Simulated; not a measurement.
# Relaxed lattice of Hf$_{2}$S against the dispersion correction

Method: plane-wave DFT with PAW (420 eV, 500 eV for r²SCAN). Each run relaxes cell and atoms to zero pressure from this start:

```yaml
crystal:
  lattice:
    - [3.37427, 0.00000, 0.00000]
    - [-1.68714, 2.92221, 0.00000]
    - [0.00000, 0.00000, 11.71741]
  atoms:
    - { symbol: Hf, position: [0.66667, 0.33333, 0.89981] }
    - { symbol: Hf, position: [0.33333, 0.66667, 0.39981] }
    - { symbol: Hf, position: [0.66667, 0.33333, 0.60019] }
    - { symbol: Hf, position: [0.33333, 0.66667, 0.10019] }
    - { symbol: S, position: [0.00000, 0.00000, 0.75000] }
    - { symbol: S, position: [0.00000, 0.00000, 0.25000] }
```

The Γ-centred k-mesh is 12×12×4. The occupation rule is Gaussian smearing, 0.1 eV and the spin treatment is unpolarised.

Lengths are those of the conventional cell, space group P6_3/mmc.

Question: Order by relaxed volume, smallest first.
A. PBE, D4
B. PBE, none
C. PBE, D3(BJ)
D. PBE, D3(BJ)+ATM
E. r2SCAN, none
F. r2SCAN, rVV10

Answer: C (18.99 Å³/atom), D (19.07 Å³/atom), F (19.19 Å³/atom), A (19.23 Å³/atom), E (19.38 Å³/atom), B (19.56 Å³/atom).

| dispersion correction | a (Å) | c (Å) | volume (Å³/atom) | gap on mesh (eV) |
| --- | --- | --- | --- | --- |
| PBE, none | 3.388 | 11.805 | 19.56 | metal |
| PBE, D3(BJ) | 3.349 | 11.730 | 18.99 | metal |
| PBE, D3(BJ)+ATM | 3.354 | 11.741 | 19.07 | metal |
| PBE, D4 | 3.365 | 11.763 | 19.23 | metal |
| r2SCAN, none | 3.382 | 11.740 | 19.38 | metal |
| r2SCAN, rVV10 | 3.369 | 11.716 | 19.19 | metal |

Cost: 6 runs of about 21 core-minutes in all, on Arm Neoverse V2 (shared hosts).